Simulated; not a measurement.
input.yaml

```yaml
crystal:
  lattice:
    - [-2.154, 3.4455, 3.6515]
    - [2.154, -3.4455, 3.6515]
    - [2.154, 3.4455, -3.6515]
  atoms:
    - { symbol: "Y", position: [0.796, 0.546, 0.25] }
    - { symbol: "Y", position: [0.204, 0.454, 0.75] }
    - { symbol: Cu, position: [0.214, 0.162, 0.052] }
    - { symbol: Cu, position: [0.61, 0.162, 0.448] }
    - { symbol: Cu, position: [0.786, 0.838, 0.948] }
    - { symbol: Cu, position: [0.39, 0.838, 0.552] }
basis:
  ecutwfc: 420
kpoints:
  mp_grid: { grid: [10, 10, 10] }
hamiltonian:
  xc: pbe
scf:
  occupations: { method: gaussian, width: 0.1 }
output:
  forces: true
  stress: true
  eigenvalues: true
relax:
  adjacent_minimum: "off"
  f_tol: 0.005
  max_steps: 80
  cell: { stress_tol: 0.05 }
```

It can be run as
```bash
dft run input.yaml --threads 1 --pin off --backend cpu --events-out ev --progress --plain --runs-dir out  # memory cap (--max-ram) not shown
```

The calculation used an electronic-structure code, DFT PBE, scalar-relativistic, plane waves, PAW.

Abridged output (iterations and final results):

```
SCF iter   1: F=—  HF=-34199.678245 eV  |F-HF|=—  |Δ(HF+E_count)|=         —  Δρ=1.67e-3  dr2=3.20e-3  ethr=1.77e-3  ⟨swp⟩=6.0  Hψ=32345  notcnv=0  defer=45
SCF iter   2: F=—  HF=-34199.679820 eV  |F-HF|=—  |Δ(HF+E_count)|=   1.58e-3  Δρ=9.57e-4  dr2=1.30e-3  ethr=3.27e-6  ⟨swp⟩=2.1  Hψ=16964  notcnv=0  defer=45
SCF iter   3: F=—  HF=-34199.679736 eV  |F-HF|=—  |Δ(HF+E_count)|=   8.44e-5  Δρ=6.48e-4  dr2=3.87e-4  ethr=1.33e-6  ⟨swp⟩=2.0  Hψ=13936  notcnv=0  defer=45
SCF iter   4: F=—  HF=-34199.679652 eV  |F-HF|=—  |Δ(HF+E_count)|=   8.34e-5  Δρ=1.37e-4  dr2=1.98e-5  ethr=3.95e-7  ⟨swp⟩=2.0  Hψ=13719  notcnv=0  defer=45
SCF iter   5: F=—  HF=-34199.679651 eV  |F-HF|=—  |Δ(HF+E_count)|=   1.18e-6  Δρ=4.32e-5  dr2=1.82e-6  ethr=2.02e-8  ⟨swp⟩=2.4  Hψ=14715  notcnv=0  defer=45
SCF iter   6: F=—  HF=-34199.679652 eV  |F-HF|=—  |Δ(HF+E_count)|=   2.81e-7  Δρ=1.27e-5  dr2=1.26e-7  ethr=1.86e-9  ⟨swp⟩=2.0  Hψ=14772  notcnv=0  defer=45
SCF iter   7: F=-34199.679652 eV  HF=-34199.679652 eV  |F-HF|=3.34e-9  |Δ(HF+E_count)|=   2.43e-9  Δρ=1.93e-6  dr2=4.21e-9  ethr=1.02e-10  ⟨swp⟩=7.7  Hψ=36651  notcnv=0
SCF 1 converged in 7 iterations: F = -34199.679652 eV  dr2 = 4.21e-9
relax step   1: F+E_penalty+E_count = -34199.67965157 eV  Δ(F+E_penalty+E_count) = +0.000e0 eV  max|allowed force component| = 1.666e-1 eV/Å  Δτ_max = 0.0000 Å  P = -0.054 GPa  Ω = 108.400 Å³  (7 SCF iters, dr2 threshold 1.00e-7 eV, accepted)
Crystal: 6 atoms, lattice volume = 108.059 Å³
Basis set: ecut = 420 eV, 2117 PW (Γ), exchange–correlation on 80×80×80 points (8 copies of the dense FFT grid, shifted against one another)
Initial density: handed on by an earlier stage of this run
Initial wavefunctions: those handed on with the density
SCF iter   1: F=—  HF=-34199.693870 eV  |F-HF|=—  |Δ(HF+E_count)|=         —  Δρ=4.10e-3  dr2=3.32e-2  ethr=3.39e-5  ⟨swp⟩=1.3  Hψ=43976  notcnv=0
SCF iter   2: F=—  HF=-34199.687802 eV  |F-HF|=—  |Δ(HF+E_count)|=   6.07e-3  Δρ=2.32e-3  dr2=1.34e-2  ethr=3.39e-5  ⟨swp⟩=1.0  Hψ=10090  notcnv=0
SCF iter   3: F=—  HF=-34199.684310 eV  |F-HF|=—  |Δ(HF+E_count)|=   3.49e-3  Δρ=1.30e-3  dr2=1.36e-3  ethr=1.37e-5  ⟨swp⟩=2.0  Hψ=14339  notcnv=0
SCF iter   4: F=—  HF=-34199.683940 eV  |F-HF|=—  |Δ(HF+E_count)|=   3.70e-4  Δρ=3.04e-4  dr2=1.50e-4  ethr=1.39e-6  ⟨swp⟩=2.0  Hψ=14007  notcnv=0
SCF iter   5: F=—  HF=-34199.683903 eV  |F-HF|=—  |Δ(HF+E_count)|=   3.70e-5  Δρ=7.09e-5  dr2=9.30e-6  ethr=1.53e-7  ⟨swp⟩=2.0  Hψ=14296  notcnv=0
SCF iter   6: F=—  HF=-34199.683902 eV  |F-HF|=—  |Δ(HF+E_count)|=   1.17e-6  Δρ=2.40e-5  dr2=7.67e-7  ethr=9.49e-9  ⟨swp⟩=2.0  Hψ=13960  notcnv=0
SCF iter   7: F=-34199.683902 eV  HF=-34199.683902 eV  |F-HF|=5.99e-8  |Δ(HF+E_count)|=   9.06e-8  Δρ=5.56e-6  dr2=3.06e-8  ethr=6.12e-10  ⟨swp⟩=5.1  Hψ=37817  notcnv=0
SCF 2 converged in 7 iterations: F = -34199.683902 eV  dr2 = 3.06e-8
relax step   2: F+E_penalty+E_count = -34199.68390186 eV  Δ(F+E_penalty+E_count) = -4.250e-3 eV  max|allowed force component| = 1.260e-1 eV/Å  Δτ_max = 0.0427 Å  P = +0.287 GPa  Ω = 108.059 Å³  energy of the carried Pulay correction = +8.755e-5 eV  (7 SCF iters, dr2 threshold 6.00e-7 eV, accepted)
Crystal: 6 atoms, lattice volume = 108.317 Å³
Basis set: ecut = 420 eV, 2121 PW (Γ), exchange–correlation on 80×80×80 points (8 copies of the dense FFT grid, shifted against one another)
SCF iter   1: F=—  HF=-34199.689812 eV  |F-HF|=—  |Δ(HF+E_count)|=         —  Δρ=1.63e-3  dr2=5.25e-3  ethr=5.59e-6  ⟨swp⟩=2.1  Hψ=37725  notcnv=0
SCF iter   2: F=—  HF=-34199.688947 eV  |F-HF|=—  |Δ(HF+E_count)|=   8.66e-4  Δρ=8.15e-4  dr2=1.94e-3  ethr=5.36e-6  ⟨swp⟩=1.0  Hψ=10089  notcnv=0
SCF iter   3: F=—  HF=-34199.688510 eV  |F-HF|=—  |Δ(HF+E_count)|=   4.36e-4  Δρ=8.01e-4  dr2=5.60e-4  ethr=1.98e-6  ⟨swp⟩=2.0  Hψ=14277  notcnv=0
SCF iter   4: F=—  HF=-34199.688362 eV  |F-HF|=—  |Δ(HF+E_count)|=   1.49e-4  Δρ=1.05e-4  dr2=2.41e-5  ethr=5.71e-7  ⟨swp⟩=2.0  Hψ=14163  notcnv=0
SCF iter   5: F=—  HF=-34199.688355 eV  |F-HF|=—  |Δ(HF+E_count)|=   6.49e-6  Δρ=7.35e-5  dr2=4.87e-6  ethr=2.45e-8  ⟨swp⟩=2.0  Hψ=15148  notcnv=0
SCF iter   6: F=-34199.688354 eV  HF=-34199.688354 eV  |F-HF|=9.94e-8  |Δ(HF+E_count)|=   6.10e-7  Δρ=1.08e-5  dr2=1.97e-7  ethr=6.12e-10  ⟨swp⟩=3.4  Hψ=39531  notcnv=0
SCF 3 converged in 6 iterations: F = -34199.688354 eV  dr2 = 1.97e-7
relax step   3: F+E_penalty+E_count = -34199.68835434 eV  Δ(F+E_penalty+E_count) = -4.452e-3 eV  max|allowed force component| = 6.359e-2 eV/Å  Δτ_max = 0.0165 Å  P = +0.048 GPa  Ω = 108.317 Å³  energy of the carried Pulay correction = +2.127e-5 eV  (6 SCF iters, dr2 threshold 6.00e-7 eV, accepted)
Crystal: 6 atoms, lattice volume = 108.324 Å³
SCF iter   1: F=—  HF=-34199.690347 eV  |F-HF|=—  |Δ(HF+E_count)|=         —  Δρ=1.39e-3  dr2=1.58e-3  ethr=1.71e-6  ⟨swp⟩=2.1  Hψ=40393  notcnv=0
SCF iter   2: F=—  HF=-34199.689933 eV  |F-HF|=—  |Δ(HF+E_count)|=   4.14e-4  Δρ=7.76e-4  dr2=5.85e-4  ethr=1.61e-6  ⟨swp⟩=1.0  Hψ=10089  notcnv=0
SCF iter   3: F=—  HF=-34199.689731 eV  |F-HF|=—  |Δ(HF+E_count)|=   2.02e-4  Δρ=2.05e-4  dr2=5.82e-5  ethr=5.97e-7  ⟨swp⟩=2.0  Hψ=14495  notcnv=0
SCF iter   4: F=—  HF=-34199.689719 eV  |F-HF|=—  |Δ(HF+E_count)|=   1.23e-5  Δρ=9.11e-5  dr2=1.40e-5  ethr=5.94e-8  ⟨swp⟩=2.0  Hψ=13717  notcnv=0
SCF iter   5: F=—  HF=-34199.689716 eV  |F-HF|=—  |Δ(HF+E_count)|=   3.07e-6  Δρ=2.31e-5  dr2=1.04e-6  ethr=1.43e-8  ⟨swp⟩=2.0  Hψ=14163  notcnv=0
SCF iter   6: F=-34199.689716 eV  HF=-34199.689716 eV  |F-HF|=2.09e-8  |Δ(HF+E_count)|=   2.44e-7  Δρ=4.98e-6  dr2=3.70e-8  ethr=2.58e-10  ⟨swp⟩=5.1  Hψ=37924  notcnv=0
SCF 4 converged in 6 iterations: F = -34199.689716 eV  dr2 = 3.70e-8
relax step   4: F+E_penalty+E_count = -34199.68971577 eV  Δ(F+E_penalty+E_count) = -1.361e-3 eV  max|allowed force component| = 2.171e-3 eV/Å  Δτ_max = 0.0073 Å  P = +0.027 GPa  Ω = 108.324 Å³  energy of the carried Pulay correction = +1.944e-5 eV  (6 SCF iters, dr2 threshold 2.53e-7 eV, accepted)
Initial wavefunctions: pseudopotential atomic-orbital guess (no wavefunctions were taken with the density)
SCF iter   1: F=—  HF=-34199.689592 eV  |F-HF|=—  |Δ(HF+E_count)|=         —  Δρ=1.53e-4  dr2=5.64e-7  ethr=2.01e-8  ⟨swp⟩=3.9  Hψ=58940  notcnv=0
SCF iter   2: F=—  HF=-34199.689677 eV  |F-HF|=—  |Δ(HF+E_count)|=   8.49e-5  Δρ=7.78e-5  dr2=1.63e-7  ethr=5.76e-10  ⟨swp⟩=1.9  Hψ=12956  notcnv=0
SCF iter   3: F=—  HF=-34199.689707 eV  |F-HF|=—  |Δ(HF+E_count)|=   2.94e-5  Δρ=6.32e-6  dr2=2.01e-8  ethr=1.66e-10  ⟨swp⟩=2.5  Hψ=14926  notcnv=0
SCF iter   4: F=—  HF=-34199.689707 eV  |F-HF|=—  |Δ(HF+E_count)|=   3.37e-8  Δρ=1.27e-6  dr2=2.32e-9  ethr=2.05e-11  ⟨swp⟩=2.0  Hψ=14011  notcnv=0
SCF iter   5: F=—  HF=-34199.689707 eV  |F-HF|=—  |Δ(HF+E_count)|=   2.84e-9  Δρ=2.17e-7  dr2=1.02e-10  ethr=2.37e-12  ⟨swp⟩=2.1  Hψ=14811  notcnv=0
SCF iter   6: F=-34199.689707 eV  HF=-34199.689707 eV  |F-HF|=7.28e-12  |Δ(HF+E_count)|=    0.00e0  Δρ=7.03e-8  dr2=5.57e-12  ethr=1.00e-12  ⟨swp⟩=4.0  Hψ=33199  notcnv=0
SCF 5 converged in 6 iterations: F = -34199.689707 eV  dr2 = 5.57e-12
SCF converged after 6 iterations
Free energy (F): -34199.689707 eV
Harris-Foulkes:  -34199.689707 eV  (|F-HF|=7.28e-12)
Internal energy: -34199.670394 eV  (E = F + TS)
E sigma→0 (E₀):  -34199.680050 eV
Entropy (-TS):   -0.019313 eV (-3.219 meV/atom)
Fermi energy:    13.140177 eV
--- Per-component energies (eV) ---
  E_band       = -1890.545970
  E_kinetic    = 1810.240285
  E_local      = -21458.354877  (includes V_loc(G=0)·N_el)
  E_nonlocal   = 1646.726531
  E_hartree    = 9435.295402
  E_xc         = -705.703196
  E_vxc        = -861.333164  (∫ρ·V_xc dr)
  E_paw        = -12293.537947  (= ΣΔE_a)
  E_vpaw       = -1898.416894  (= ΣTr[D̂ρ^β])
  E_aug_tail   = 0.001179  (compensation charges beyond the density's cutoff)
  E_ewald      = -12634.337771
  E_smearing   = -0.019313  (= −TS)
--- Forces (eV/Å), atoms counted from 1 ---
  atom   1  Y      0.00000000     0.00000000    -0.00226843
  atom   2  Y      0.00000000     0.00000000     0.00226843
  atom   3  Cu     0.00000000     0.00030162    -0.00137099
  atom   4  Cu     0.00000000    -0.00030162    -0.00137099
  atom   5  Cu     0.00000000    -0.00030162     0.00137099
  atom   6  Cu     0.00000000     0.00030162     0.00137099
--- Stress (GPa, compression-positive) ---
        0.004297       0.000000       0.000000
        0.000000       0.039145       0.000000
        0.000000       0.000000       0.037049
  P = ⅓ Tr σ = 0.0268 GPa (0.268 kbar)
--- Band table (eV; the first three rows and the last of 171) ---
  k-point 0: bands = ["-99.6646", "-99.6610", "-99.6572", "-99.6552", "-57.0561", "-57.0540", "-57.0522", "-57.0436", "-57.0427", "-57.0397", "-57.0176", "-57.0002", "-57.0001", "-56.9965", "-56.9868", "-56.9803", "-29.5012", "-29.4553", "-9.7049", "-9.5658", "-9.4708", "-9.4576", "-9.4512", "-9.3414", "5.8305", "8.7037", "9.3093", "9.4026", "9.5236", "9.5424", "9.6547", "9.8644", "9.8649", "9.9024", "9.9949", "10.0142", "10.0279", "10.0487", "10.2234", "10.3204", "10.5006", "10.6271", "10.6336", "10.8691", "10.8978", "11.3771", "12.1939", "12.7462", "12.8328", "13.1132", "13.1186", "13.6032", "14.1413", "16.2843", "16.8990", "17.2292", "17.4642", "17.7125", "19.3185"]
  k-point 1: bands = ["-99.6644", "-99.6608", "-99.6573", "-99.6554", "-57.0561", "-57.0543", "-57.0520", "-57.0438", "-57.0421", "-57.0384", "-57.0179", "-57.0006", "-57.0003", "-56.9989", "-56.9852", "-56.9802", "-29.4998", "-29.4563", "-9.6964", "-9.5663", "-9.4840", "-9.4615", "-9.4443", "-9.3499", "5.9681", "8.7574", "9.3491", "9.3685", "9.4731", "9.5797", "9.7068", "9.7221", "9.8200", "9.8977", "9.9835", "10.0023", "10.0594", "10.1163", "10.2310", "10.3132", "10.5038", "10.5989", "10.6654", "10.8610", "10.8782", "11.3511", "11.7202", "12.8615", "12.9845", "13.2262", "13.2793", "13.6128", "14.0771", "16.1889", "16.7807", "17.2251", "17.4602", "17.8339", "18.9212"]
  k-point 2: bands = ["-99.6639", "-99.6604", "-99.6579", "-99.6557", "-57.0562", "-57.0551", "-57.0515", "-57.0444", "-57.0399", "-57.0352", "-57.0186", "-57.0041", "-57.0013", "-57.0010", "-56.9827", "-56.9798", "-29.4960", "-29.4590", "-9.6721", "-9.5685", "-9.5072", "-9.4706", "-9.4386", "-9.3736", "6.3643", "8.9007", "9.3323", "9.4092", "9.4472", "9.5647", "9.5906", "9.6377", "9.7396", "9.8157", "9.9727", "10.0013", "10.0992", "10.2144", "10.2851", "10.3478", "10.4294", "10.6205", "10.7113", "10.8246", "10.8444", "11.2379", "11.2831", "12.7002", "13.1403", "13.4316", "13.5525", "13.5768", "14.0652", "15.7341", "16.2324", "17.5421", "17.5441", "18.0922", "18.8590"]
  k-point 170: bands = ["-99.6637", "-99.6618", "-99.6580", "-99.6544", "-57.0551", "-57.0517", "-57.0516", "-57.0511", "-57.0451", "-57.0340", "-57.0086", "-57.0078", "-56.9993", "-56.9974", "-56.9922", "-56.9759", "-29.4865", "-29.4691", "-9.7420", "-9.6127", "-9.5164", "-9.4210", "-9.4113", "-9.3188", "8.1666", "8.3925", "8.6801", "9.1669", "9.3449", "9.4058", "9.6154", "9.6516", "9.6983", "9.7348", "9.7433", "9.8153", "9.9726", "10.1149", "10.2013", "10.3795", "10.3962", "10.4064", "10.5242", "10.8027", "10.8070", "10.8832", "11.0924", "11.3913", "13.8505", "14.0723", "15.1723", "15.2596", "15.4342", "15.5554", "16.0685", "16.1756", "16.6997", "16.8175", "18.3954"]
--- Relaxed structure (4 steps of the walk, 4 accepted, 1 SCFs on fresh bases) ---
  F+E_penalty+E_count = -34199.68970658 eV   max|allowed force component| = 2.268e-3 eV/Å   (the final SCF, on the basis selected at the relaxed cell)
  cell:  # Å, volume = 108.3242 Å³
    - [-2.15195037, 3.42855820, 3.67046926]
    - [2.15195037, -3.42855820, 3.67046926]
    - [2.15195037, 3.42855820, -3.67046926]
  atoms:
    - { symbol: Y, position: [0.79306592, 0.54306592, 0.25] }
    - { symbol: Y, position: [0.20693407, 0.45693407, 0.75] }
    - { symbol: Cu, position: [0.21565169, 0.16491540, 0.05073629] }
    - { symbol: Cu, position: [0.61417910, 0.16491540, 0.44926370] }
    - { symbol: Cu, position: [0.78434830, 0.83508459, 0.94926370] }
    - { symbol: Cu, position: [0.38582089, 0.83508459, 0.55073629] }
```

The relaxation met its thresholds.

Run time: the PBE cell relaxation behind this (6 atoms in its input) took 5.1 min (wall time) on one thread (processor not recorded). The program was a development build.
